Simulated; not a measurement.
# Computed properties of CsBrF6 (R-3)

All numbers come from a plane-wave code. No magnetic order and no zero-point or thermal motion.

Structure: CsBrF6 (started from an entry of an open crystallographic database), at its r2SCAN minimum. It is trigonal, R-3 (No. 148); conventional cell a = 7.874 Å, c = 7.996 Å, 17.89 Å³ an atom. Cs has 12 F at 3.13–3.27 Å; Br has 6 F at 1.88 Å; F has 1 Br at 1.88 Å and 2 Cs at 3.13–3.27 Å.

```cif
data_structure
_symmetry_space_group_name_H-M 'R-3:H'
_symmetry_Int_Tables_number 148
_cell_length_a 7.8742
_cell_length_b 7.8742
_cell_length_c 7.9957
_cell_angle_alpha 90.000
_cell_angle_beta 90.000
_cell_angle_gamma 120.000
_cell_volume 429.34
loop_
_atom_site_label
_atom_site_type_symbol
_atom_site_symmetry_multiplicity
_atom_site_Wyckoff_symbol
_atom_site_fract_x
_atom_site_fract_y
_atom_site_fract_z
_atom_site_occupancy
Cs1 Cs 3 b 0.00000 0.00000 0.50000 1
Br1 Br 3 a 0.00000 0.00000 0.00000 1
F1 F 18 f 0.54741 0.82919 0.52878 1
```

Band edges at fixed r2SCAN geometry:
```
       level  k mesh  gap (eV)    kind  edges  least direct gap (eV)
         LDA   6×6×6      4.07  direct      L                   4.07
         PBE   6×6×6      4.10  direct      L                   4.10
     PBE+SOC   6×6×6      3.88  direct      L                   3.88
      r2SCAN   6×6×6      4.33  direct      L                   4.33
       HSE06   4×4×4      5.26  direct      L                   5.26
    DDH-PBE0   4×4×4      7.32  direct      L                   7.32
        PBE0   4×4×4      6.02  direct      L                   6.02
Hartree-Fock   4×4×4     12.41  direct      L                  12.41
```
PBE: smearing of 0.02 eV; the others have fixed occupations.
Wave cutoffs: 420 eV, 500 eV (r2SCAN).

With HSE06 the gap is 5.26 eV and direct, at L. Spin-orbit coupling changes the PBE gap by -0.21 eV, to 3.88 eV.

r2SCAN covers 20 % of the step from PBE to HSE06, while HSE06 needs about 13 times r2SCAN's cost (on a coarser mesh). For gaps to 0.1 eV, spin-orbit coupling (up to 0.21 eV here) has to be included. Among these functionals the gap stays direct.

r2SCAN (ground state on 4×4×4): The electronic dielectric tensor ε∞ is 2.36 along x and y, 2.42 along z. Born charges, averaged over directions: Cs +1.42, Br +4.55, F -0.99 e. PBE (ground state on 4×4×4): ε∞: 2.41 along x and y, 2.47 along z. Born charges, averaged over directions: Cs +1.42, Br +4.42, F -0.97 e.

Only the levels marked +SOC include spin-orbit coupling.

The meshes of the hybrids are coarse, so their gaps aren't converged to the digits shown.

Time and hardware: 12 timed runs behind this (inputs of 8 atoms) took 6.6 s to 3.5 min of wall time each (median 60 s), on 4 threads of Intel Xeon Platinum 8259CL (Skylake/Cascade Lake). Of these: LDA single point, 6.6 s; PBE band structure, 7.4 s; r2SCAN single point, 13 s; r2SCAN relaxation, 65 s; HSE06 single point, 3 min; PBE0 single point, 3.1 min. Launch command: `dft run input.yaml --threads 4 --pin off --max-ram 7372MiB --backend cpu --events-out ev --progress --plain --runs-dir out`. Each time covers all that its run computed. The hosts were shared, so the times are rough. The program was a development build.
